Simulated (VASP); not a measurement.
Write the native input for VASP 6.6.1 that does the following.

```
Task                   : single point
Functional             : PBE
Potentials or basis    : VASP PAW PBE potentials, release 64 (Y_sv, N)
Cutoff                 : 520 eV
k mesh                 : 12 × 12 × 12
Occupations            : gaussian, width 0.03 eV
Spin                   : no spin polarisation
Dipole correction      : no
Further INCAR settings : ALGO = Normal; EDIFF = 1e-07; NBANDS = 15
```

The structure of YN lies in POSCAR:

```
YN
1.0
    0.0000000000      2.4385000000      2.4385000000
    2.4385000000      0.0000000000      2.4385000000
    2.4385000000      2.4385000000      0.0000000000
Y N
1 1
Direct
    0.0000000000      0.0000000000      0.0000000000
    0.4461759278      0.4461759278      0.5538240722
```

The cell isn't the ideal one: all N atoms moved +0.263 Å, as atom 2 towards its neighbour atom 1 (Y) at 2.438 Å.

The input as run:

INCAR

```
SYSTEM = YN
PREC = Accurate
ENCUT = 520
EDIFF = 1E-7
ISMEAR = 0
SIGMA = 0.03
LREAL = .False.
LASPH = .True.
NELM = 100
ALGO = Normal
ISIF = 2
LWAVE = .False.
LCHARG = .False.
GGA = PE
NBANDS = 15
```

KPOINTS

```
Automatic mesh
0
Gamma
  12 12 12
  0 0 0
```

Potentials or basis: VASP PAW PBE potentials, release 64 (Y_sv, N).

Command:

```bash
$ cat potpaw_PBE.64/Y_sv/POTCAR potpaw_PBE.64/N/POTCAR > POTCAR
$ mpirun -np 1 vasp_std > vasp.out
```

Results of the run:

| Item | Value |
| --- | --- |
| Pressure | 6.1 GPa |
| Largest force | 1.293 eV/Å |
| Band gap on the k mesh | 0.44 eV, indirect (least direct gap 0.60 eV) |

Caveat: forces of over 1 eV/Å show positions far from the minimum, so gaps and moduli don't describe the material at rest.

Run time: 51 s on 1 thread of Intel(R) Xeon(R) Platinum 8488C (Sapphire Rapids), with other jobs on the host, peak memory 0.23 GiB.
